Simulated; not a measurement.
The system is NiO2.

```
Ni O
1.0
     2.91215    0.00000    0.00000
    -1.45608    2.52200    0.00000
     0.00000    0.00000   10.55527
Ni O
2 4
Direct
  0.00000 0.00000 0.50000
  0.00000 0.00000 0.00000
  0.33333 0.66667 0.58908
  0.33333 0.66667 0.91092
  0.66667 0.33333 0.41092
  0.66667 0.33333 0.08908
```

The cell comes from a database or a generator and needn't be the stable form of this composition.

* Program: an electronic-structure code
* Task: relaxation of cell and atoms
* Functional: LDA
* Potentials or basis: built-in PAW
* Cutoff: 420 eV (not typed: the program's choice for these potentials)
* k mesh: 10 × 10 × 3
* Occupations: fermi-dirac, width 0.05 eV
* Spin: collinear spin, ferromagnetic start
* Starting moments: [1.0, 1.0, 0.0, 0.0, 0.0, 0.0] μB

At the start: volume 12.92 Å³/atom.

Task: Where does the relaxation end?

Result: It ends after 20 steps and the volume is 10.39 Å³/atom (-19.6 %); space group P6_3/mmc (No. 194, to 0.05 Å); moment 0.00 μB per cell.

The path:
```csv
step,energy change (eV),largest force (eV/Å),volume (Å³)
1,0.0000,1.4372,77.52
2,-0.5678,0.9802,71.38
3,-0.7885,0.1752,64.87
4,-0.7890,0.0567,66.93
5,-0.7892,0.0117,66.96
6,-0.7877,0.0001,67.19
7,-0.7861,0.0041,67.42
8,-0.7505,0.0040,67.42
9,-0.7837,0.0403,63.82
10,-0.7830,0.0025,63.96
11,-0.7825,0.0001,64.02
12,-0.7650,0.0000,64.02
13,-0.7796,0.0142,62.14
14,-0.7769,0.0009,62.66
15,-0.7755,0.0021,62.86
16,-0.7676,0.0022,62.86
17,-0.7710,0.0002,62.45
18,-0.7682,0.0001,62.45
19,-0.7689,0.0001,62.37
20,-0.7682,0.0001,62.37
```

Final structure:
```xyz
6
Lattice="2.7575 0.0000 0.0000 -1.3787 2.3880 0.0000 0.0000 0.0000 9.4710" Properties=species:S:1:pos:R:3 pbc="T T T"
Ni    0.0000    0.0000    4.7355
Ni    0.0000    0.0000    0.0000
O     0.0000    1.5920    5.6573
O     0.0000    1.5920    8.5492
O     1.3787    0.7960    3.8137
O     1.3787    0.7960    0.9218
```

Caveat: the volume moved by over 15 %; the plane-wave basis is chosen anew once the cell has moved, so the energies of steps on either side of that aren't comparable; the pressure holds a Pulay correction of +1.2 GPa for the finite cutoff; the PAW data sets come from PBE, with cores solved anew for the run's functional, which leaves a small shift of forces and pressure; the starting moments weren't kept.

A run of the LDA cell relaxation behind this (6 atoms in its input) needed 3.1 min of wall time on 2 threads of Arm Neoverse N1, with a peak memory of 0.44 GiB. The command was `dft run input.yaml --threads 2 --pin off --max-ram 5632MiB --backend cpu --events-out ev --progress --plain --runs-dir out`. The host was shared, so the time is rough. The program was a development build.
